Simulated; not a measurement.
The following input was run with an electronic-structure code.

```yaml
crystal:
  lattice:
    - [3.3954282294, 0.0, 0.0]
    - [-1.6977141146, 2.9405271034, 0.0]
    - [0.0, 0.0, 8.9101447377]
  atoms:
    - { symbol: Ta, position: [0.0, 0.0, 0.5] }
    - { symbol: In, position: [0.66666667, 0.33333333, 0.0] }
    - { symbol: S, position: [0.66666667, 0.33333333, 0.6999146479] }
    - { symbol: S, position: [0.66666667, 0.33333333, 0.3000853521] }
basis:
  ecutwfc: 420
kpoints:
  mp_grid: { grid: [15, 15, 6] }
hamiltonian:
  xc: pbe
scf:
  occupations: { method: gaussian, width: 0.1 }
output:
  forces: true
  stress: true
  eigenvalues: true
```

It can be run as
```bash
dft run input.yaml --threads 1 --pin off --backend cpu --events-out ev --progress --plain --runs-dir out  # memory cap (--max-ram) not shown
```

These are results of DFT PBE, scalar-relativistic, plane waves, PAW, not measurements.

From the run's log, abridged:

```
Pseudopotentials: kind: paw
Pseudopotential: Ta, paw, valence charge 13, recommended cutoff 420 eV (normal)
Pseudopotential: In, paw, valence charge 13, recommended cutoff 420 eV (normal)
Pseudopotential: S, paw, valence charge 6, recommended cutoff 420 eV (normal)
Functional definition: PBE
Crystal: 4 atoms, lattice volume = 88.962 Å³
Basis set: ecut = 420 eV, 1733 PW (Γ), exchange–correlation on 48×48×120 points (8 copies of the dense FFT grid, shifted against one another)
Bands: 23, of which v1, the nominal top of the filled ones, is band 19 counted from 1 (18 counted from 0)
Symmetry: 12 space group operations
Space group: P-6m2 (ITA 187), of the structure as read, at distance tolerance 4.5e-5 Å
k-points: 108 of 1350 (time reversal used)
Initial density: superposition of atomic densities (neutral atoms: chi_scale 0, normalization atom), corrected by the library's trained network
Initial wavefunctions: pseudopotential atomic-orbital guess
Functional: x = pbe(κ = 0.804, μ = 0.21951497), c = pbe(β = 0.06672455)
SCF iter   1: F=—  HF=-17336.888800 eV  |F-HF|=—  |Δ(HF+E_count)|=         —  Δρ=3.51e-3  dr2=2.23e-2  ethr=1.77e-3  ⟨swp⟩=5.5  Hψ=12055  notcnv=0
SCF iter   2: F=—  HF=-17336.889637 eV  |F-HF|=—  |Δ(HF+E_count)|=   8.37e-4  Δρ=1.72e-3  dr2=1.91e-3  ethr=5.88e-5  ⟨swp⟩=1.0  Hψ=3349  notcnv=0
SCF iter   3: F=—  HF=-17336.890900 eV  |F-HF|=—  |Δ(HF+E_count)|=   1.26e-3  Δρ=6.67e-4  dr2=2.70e-4  ethr=5.02e-6  ⟨swp⟩=2.4  Hψ=3359  notcnv=0
SCF iter   4: F=—  HF=-17336.891141 eV  |F-HF|=—  |Δ(HF+E_count)|=   2.41e-4  Δρ=9.51e-5  dr2=1.80e-5  ethr=7.12e-7  ⟨swp⟩=2.0  Hψ=3406  notcnv=0
SCF iter   5: F=—  HF=-17336.891137 eV  |F-HF|=—  |Δ(HF+E_count)|=   4.19e-6  Δρ=3.21e-5  dr2=1.30e-6  ethr=4.75e-8  ⟨swp⟩=2.1  Hψ=3421  notcnv=0
SCF iter   6: F=—  HF=-17336.891137 eV  |F-HF|=—  |Δ(HF+E_count)|=   2.38e-7  Δρ=1.06e-5  dr2=1.81e-7  ethr=3.43e-9  ⟨swp⟩=2.3  Hψ=4038  notcnv=0
SCF iter   7: F=-17336.891137 eV  HF=-17336.891137 eV  |F-HF|=9.00e-9  |Δ(HF+E_count)|=   1.26e-7  Δρ=3.34e-6  dr2=2.57e-8  ethr=2.63e-10  ⟨swp⟩=4.2  Hψ=8600  notcnv=0
SCF 1 converged in 7 iterations: F = -17336.891137 eV  dr2 = 2.57e-8
SCF converged after 7 iterations
Free energy (F): -17336.891137 eV
Harris-Foulkes:  -17336.891137 eV  (|F-HF|=9.00e-9)
Internal energy: -17336.884932 eV  (E = F + TS)
E sigma→0 (E₀):  -17336.888035 eV
Entropy (-TS):   -0.006205 eV (-1.551 meV/atom)
Fermi energy:    9.442484 eV
--- Per-component energies (eV) ---
  E_band       = -235.044102
  E_kinetic    = 812.802790
  E_local      = -2346.552282  (includes V_loc(G=0)·N_el)
  E_nonlocal   = 436.152231
  E_hartree    = 879.694958
  E_xc         = -625.433594
  E_vxc        = -474.734037  (∫ρ·V_xc dr)
  E_paw        = -13749.218694  (= ΣΔE_a)
  E_vpaw       = -422.106649  (= ΣTr[D̂ρ^β])
  E_aug_tail   = 0.000179  (compensation charges beyond the density's cutoff)
  E_ewald      = -2744.330520
  E_smearing   = -0.006205  (= −TS)
--- Forces (eV/Å), atoms counted from 1 ---
  atom   1  Ta     0.00000000     0.00000000     0.00000000
  atom   2  In     0.00000000     0.00000000     0.00000000
  atom   3  S      0.00000000     0.00000000    -3.10359750
  atom   4  S      0.00000000     0.00000000     3.10359750
--- Stress (GPa, compression-positive) ---
       -8.898325       0.000000       0.000000
        0.000000      -8.898325       0.000000
        0.000000       0.000000     -12.637353
  P = ⅓ Tr σ = -10.1447 GPa (-101.447 kbar)
--- Band table (eV; the first three rows and the last of 108) ---
  k-point 0: bands = ["-59.1233", "-25.5534", "-25.4299", "-25.4299", "-5.3751", "-5.0553", "-5.0553", "-4.9078", "-4.9078", "-4.3067", "-3.7352", "1.5369", "5.0131", "5.4268", "7.5264", "7.5264", "8.2323", "8.2323", "9.8028", "11.4111", "11.4111", "11.9580", "11.9580"]
  k-point 1: bands = ["-59.1233", "-25.5534", "-25.4299", "-25.4299", "-5.3606", "-5.0553", "-5.0553", "-4.9078", "-4.9078", "-4.3528", "-3.7078", "1.6475", "4.2572", "6.2544", "7.5297", "7.5297", "8.2265", "8.2265", "9.6353", "11.4244", "11.4244", "11.9495", "11.9495"]
  k-point 2: bands = ["-59.1233", "-25.5534", "-25.4299", "-25.4299", "-5.3290", "-5.0553", "-5.0553", "-4.9078", "-4.9078", "-4.4386", "-3.6619", "1.9507", "3.4597", "7.2698", "7.5363", "7.5363", "8.2146", "8.2146", "9.1276", "11.4522", "11.4522", "11.9311", "11.9311"]
  k-point 107: bands = ["-59.1125", "-25.5878", "-25.5728", "-25.5117", "-5.1220", "-5.0058", "-5.0058", "-4.9546", "-4.9543", "-2.8850", "-2.7145", "4.7238", "4.7709", "5.0160", "5.0817", "5.5032", "5.9393", "9.4349", "9.5472", "9.7649", "9.9737", "11.7813", "11.9662"]
```

Self-consistency was reached.

Spin–orbit coupling is left out, which can shift energies with elements as heavy as these.

Time and hardware: the PBE single point behind this (4 atoms in its input) needed 13 s of wall time on one thread (processor not recorded). The program was a development build.
